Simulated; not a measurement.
**ZrO2 with a Zr vacancy: gradients before and after relaxing the atoms**

Start: a supercell of ZrO2 (fluorite type, Fm-3m) built from an entry of the Crystallography Open Database (COD) (the entry's cell lengths or inner coordinates differ somewhat from later room-temperature determinations), with all atoms left at the host's positions.

```
CELL_PARAMETERS angstrom
0.00000 5.07000 5.07000
5.07000 0.00000 5.07000
5.07000 5.07000 0.00000
ATOMIC_POSITIONS crystal
Zr 0.00000 0.00000 0.50000
Zr 0.00000 0.50000 0.00000
Zr 0.00000 0.50000 0.50000
Zr 0.50000 0.00000 0.00000
Zr 0.50000 0.00000 0.50000
Zr 0.50000 0.50000 0.00000
Zr 0.50000 0.50000 0.50000
O 0.12500 0.12500 0.12500
O 0.12500 0.12500 0.62500
O 0.12500 0.62500 0.12500
O 0.12500 0.62500 0.62500
O 0.62500 0.12500 0.12500
O 0.62500 0.12500 0.62500
O 0.62500 0.62500 0.12500
O 0.62500 0.62500 0.62500
O 0.37500 0.37500 0.37500
O 0.37500 0.37500 0.87500
O 0.37500 0.87500 0.37500
O 0.37500 0.87500 0.87500
O 0.87500 0.37500 0.37500
O 0.87500 0.37500 0.87500
O 0.87500 0.87500 0.37500
O 0.87500 0.87500 0.87500
```

Atom numbers follow the list; atoms alike are taken as one site, whose name carries the number of the first.

Computed with an electronic-structure code: DFT, PBE, plane waves and PAW, scalar-relativistic, collinear spin, 420 eV cutoff, Γ-centred 3×3×3 k-points, Fermi–Dirac smearing 0.01 eV, cell charge -3. Start moments as typed (μB): 0 0 0 0 0 0 0 0.5 0.5 0.5 0 0.5 0 0 0 0 0 0 0.5 0 0.5 0.5 0.5 by atom.

The largest force at the start is 1.9 eV/Å. Relaxing the ions at fixed cell moves them by 0.168 Å at most (atom 9, O) and 0.106 Å rms.

```json
{"site": "Zr1", "atom": "1", "moved (Å)": "0.000", "first shell before": "8 O at 2.20 Å", "first shell after": "8 O at 2.15–2.22 Å", "V_zz before (10²¹ V/m²)": "3.80", "η before": "0.91"}
{"site": "O8", "atom": "8", "moved (Å)": "0.168", "first shell before": "3 Zr at 2.20 Å", "first shell after": "3 Zr at 2.15 Å", "V_zz before (10²¹ V/m²)": "0.45", "η before": "0.00"}
{"site": "O11", "atom": "11", "moved (Å)": "0.061", "first shell before": "4 Zr at 2.20 Å", "first shell after": "4 Zr at 2.13–2.22 Å", "V_zz before (10²¹ V/m²)": "0.34", "η before": "0.00"}
```

Question: How do the gradients change?

Answer: 

```
site  atom  V_zz after  η after  change of V_zz
 Zr1     1        6.55     0.19           +2.75
  O8     8        0.21     0.00           -0.24
 O11    11       -0.89     0.00           -1.23
```

The largest change of V_zz is on Zr1, from 3.80 to 6.55. In per cent, |V_zz| changes by +72 on Zr (all sites that start above 2). On Zr1 V_xx and V_yy change places (or their axes turn by over 50°), so the two values of η hide a larger change. V_zz changes sign on O11 (same axis). Sites without a gradient aren't listed.

The defect repeats with the cell of 23 atoms, so it feels its images: sites between two images don't show the values beside a lone defect, and zeros or small values of η there can come from the images' arrangement. This high-symmetry form of ZrO2 is unstable when cold, to shifts of the oxygen columns, towards the tetragonal form. The symmetry of the cell holds that distortion back, wholly or in part, and it would change the field gradients, the more the larger the distortion. A uniform background compensates the cell's charge. The defect cell has no gap above 0.1 eV on its mesh, so the values can hang on the smearing and the k-mesh. Without spin–orbit coupling (the program notes it for Zr) the gradients can shift by some per cent, and by up to a factor of two, as the program warns.
Before: The neighbours have not yet relaxed around the defect (largest force 1.9 eV/Å), so a real crystal will differ.
After: The relaxation keeps the symmetry of the vacancy's site, so distortions that break it, Jahn–Teller ones too, aren't explored. The run lost most of its start moments on O; a state with other moments may lie lower.

Of two timed runs behind this (inputs of 23 atoms), the shorter took 40 s of wall time and the longer 92 s, on one thread of Arm Neoverse V2. Launch command: `dft run input.yaml --threads 1 --pin off --max-ram 3072MiB --backend cpu --events-out ev --progress --plain --runs-dir out`. The machines were shared, so the times are rough. The program was a development build.
